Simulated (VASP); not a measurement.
# WS2 in VASP: a series of runs, part 2 of 2

VASP 6.6.1. The steps go on from the part before.

## (4) Relaxation of cell and atoms, PBE+D3(BJ)

The input, INCAR:

```
SYSTEM = WS2
  PREC = Accurate
  ENCUT = 600
  EDIFF = 1E-7
  ISMEAR = 0
  SIGMA = 0.03
  LREAL = .FALSE.
  LASPH = .TRUE.
  NELM = 80
  ALGO = Normal
  ISIF = 3
  LWAVE = .FALSE.
  LCHARG = .FALSE.
  GGA = PE
  IVDW = 12
  IBRION = 2
  NSW = 90
  EDIFFG = -0.005
  LATTICE_CONSTRAINTS = .TRUE. .TRUE. .FALSE.
  KPAR = 4
```

The input, KPOINTS:

```
Automatic mesh
0
G
  12 12 1
  0 0 0
```

The input, POSCAR:

```
WS2                                     
1.0
    3.1575363879     -0.0000000000      0.0000000000
   -1.5787681940      2.7345067214      0.0000000000
    0.0000000000      0.0000000000     27.3750000000
  S               W             
     4     2
Direct
     0.3333333300000021    0.6666666699999979    0.3313718143225251
     0.3333333300000021    0.6666666699999979    0.4464472773933033
     0.6666666699999979    0.3333333300000021    0.5535527226066964
     0.6666666699999979    0.3333333300000021    0.6686281856774750
     0.6666666699999979    0.3333333300000021    0.3889382555978850
     0.3333333300000021    0.6666666699999979    0.6110617444021148
```

Potentials or basis: VASP PAW PBE potentials, release 64 (S, W_sv).

Command:

```bash
$ cat potpaw_PBE.64/S/POTCAR potpaw_PBE.64/W_sv/POTCAR > POTCAR
$ mpirun -np 4 vasp_std > vasp.out
```

OUTCAR:

```text
SYSTEM = WS2
   PREC = Accurate
   ENCUT = 600
   EDIFF = 1E-7
   ISMEAR = 0
   LREAL = .FALSE.
   LASPH = .TRUE.
   NELM = 80
   ISIF = 3
   GGA = PE
   IVDW = 12
   IBRION = 2
   NSW = 90
   EDIFFG = -0.005
 IVDW          = 12

 ion  position               nearest neighbor table
   1  0.333  0.667  0.331-   5 2.41   5 2.41   5 2.41
   2  0.333  0.667  0.446-   5 2.41   5 2.41   5 2.41
   3  0.667  0.333  0.554-   6 2.41   6 2.41   6 2.41
   4  0.667  0.333  0.669-   6 2.41   6 2.41   6 2.41
   5  0.667  0.333  0.389-   2 2.41   2 2.41   2 2.41   1 2.41   1 2.41   1 2.41
   6  0.333  0.667  0.611-   3 2.41   3 2.41   3 2.41   4 2.41   4 2.41   4 2.41

  LATTYP: Found a hexagonal cell.
 ALAT       =     3.1575363879
 C/A-ratio  =     8.6697338168

  Lattice vectors:

 A1 = (   3.1575363879,   0.0000000000,   0.0000000000)
 A2 = (  -1.5787681940,   2.7345067214,   0.0000000000)
 A3 = (   0.0000000000,   0.0000000000,  27.3750000000)

Analysis of symmetry for initial positions (statically):
=====================================================================
 Subroutine PRICEL returns:
 Original cell was already a primitive cell.

 Routine SETGRP: Setting up the symmetry group for a
 hexagonal supercell.

 Subroutine GETGRP returns: Found 12 space group operations
[... 144 lines left out ...]
   GGA     = PE    functional components
   LHFCALC =     F    Hartree Fock is set to
   AEXX    =    0.0000 exact exchange contribution
   IVDW    =    12    specifies the selected vdW correction
   LEPSILON=     F    determine dielectric tensor
   LRPA    =     F    only Hartree local field effects (RPA)
 conjugate gradient relaxation of ions
 non-spin polarized calculation
 Gauss-broadening in eV      SIGMA  =   0.03
  energy-cutoff  :      600.00
  volume of cell :      236.36
 maximum number of plane-waves:      7915
 NGX is ok and might be reduce to    28
   NGX = 13   NGY = 13   NGZ =109

--------------------------------------- Ionic step        1  -------------------------------------------

 number of electron      51.9999998 magnetization

 Free energy of the ion-electron system (eV)
  ---------------------------------------------------
  ext. energy  EPLUGINS =         0.00000000
  ---------------------------------------------------
  free energy    TOTEN  =       -47.26458222 eV

  energy without entropy =      -47.26458222  energy(sigma->0) =      -47.26458222

------------------------ aborting loop because EDIFF is reached ----------------------------------------

 Edisp (eV)   -2.21792

 E8    (eV) :    -0.9640
[... 123 lines left out ...]
--------------------------------------- Ionic step        4  -------------------------------------------

 number of electron      51.9999998 magnetization

 Free energy of the ion-electron system (eV)
  ---------------------------------------------------
  ext. energy  EPLUGINS =         0.00000000
  ---------------------------------------------------
  free energy    TOTEN  =       -47.26385500 eV

  energy without entropy =      -47.26385500  energy(sigma->0) =      -47.26385500

 E-fermi :   0.5410     XC(G=0):  -5.2973

 val. band max:        0.3845065356   @ k =   0.0000   0.0000   0.0000
 cond. band min:       1.7499553704   @ k =   0.1667   0.1667   0.0000
 fundamental gap:      1.3654488347
 Fermi energy:         0.5409726098

 k-point     1 :       0.0000    0.0000    0.0000
  band No.  band energies     occupation
      1     -74.0218      2.00000
      2     -74.0218      2.00000
      3     -38.2760      2.00000
      4     -38.2759      2.00000
      5     -38.1000      2.00000
      6     -38.1000      2.00000
[... 672 lines left out ...]
  FREE ENERGIE OF THE ION-ELECTRON SYSTEM (eV)
  ---------------------------------------------------
  free  energy   TOTEN  =       -49.4825080421 eV

  energy  without entropy=      -49.4825080421  energy(sigma->0) =      -49.48250804

 reached required accuracy - stopping structural energy minimisation
```

CONTCAR:

```text
WS2
   1.00000000000000
     3.1569157002477297    0.0000000000000113    0.0000000000000000
    -1.5784578501738453    2.7339691901276102    0.0000000000000000
     0.0000000000000000    0.0000000000000000   27.3750000000000000
  S               W
     4     2
Direct
     0.3333333300000021    0.6666666699999979    0.3313428986672218
     0.3333333300000021    0.6666666699999979    0.4464617994737156
     0.6666666699999979    0.3333333300000021    0.5535382005262846
     0.6666666699999979    0.3333333300000021    0.6686571013327782
     0.6666666699999979    0.3333333300000021    0.3889361809795308
     0.3333333300000021    0.6666666699999979    0.6110638190204694

  0.00000000E+00  0.00000000E+00  0.00000000E+00
  0.00000000E+00  0.00000000E+00  0.00000000E+00
  0.00000000E+00  0.00000000E+00  0.00000000E+00
  0.00000000E+00  0.00000000E+00  0.00000000E+00
  0.00000000E+00  0.00000000E+00  0.00000000E+00
  0.00000000E+00  0.00000000E+00  0.00000000E+00
```

Run time: 2.3 min. Hardware: 4 MPI ranks of Intel Xeon 6975P-C (Granite Rapids), shared host; peak memory 0.55 GiB.

Results:

- Free energy: -49.4825 eV
- Relaxed volume: 39.38 Å³/atom
- Relaxed cell: a = 3.157 Å, b = 3.157 Å, c = 27.375 Å, α = 90.00°, β = 90.00°, γ = 120.00°
- Space group after relaxing (to 0.05 Å): P-3m1 (No. 164)
- Energy gained by relaxing: 0.0 meV/atom
- Ionic steps: 4
- Largest force after relaxing: 0.003 eV/Å
- Band gap on the k mesh: 1.37 eV, indirect (least direct gap 1.88 eV)
- Dispersion energy per atom: -0.370 eV

Forces on the atoms (eV/Å):
```
S    0.000  0.000  0.001
S    0.000  0.000 -0.003
S    0.000  0.000  0.003
S    0.000  0.000 -0.001
W    0.000  0.000 -0.002
W    0.000  0.000  0.002
```

Final structure:
```
S W
1.0
     3.15692    0.00000    0.00000
    -1.57846    2.73397    0.00000
     0.00000    0.00000   27.37500
S W
4 2
Direct
  0.33333 0.66667 0.33134
  0.33333 0.66667 0.44646
  0.66667 0.33333 0.55354
  0.66667 0.33333 0.66866
  0.66667 0.33333 0.38894
  0.33333 0.66667 0.61106
```

Levels at points of the mesh, in eV from the valence-band top:
| k point | band 23 | band 24 | band 25 | band 26 | band 27 | band 28 | band 29 | band 30 |
| --- | --- | --- | --- | --- | --- | --- | --- | --- |
| (0.00, 0.00, 0.00) | -1.96 | -1.96 | -0.74 | 0.00 | 2.51 | 2.51 | 2.53 | 2.53 |
| (0.50, 0.00, 0.00) | -1.70 | -1.58 | -1.44 | -1.33 | 2.54 | 2.57 | 2.89 | 3.05 |

Caveat: spin-orbit coupling is left out, which moves the levels of the heavy elements.
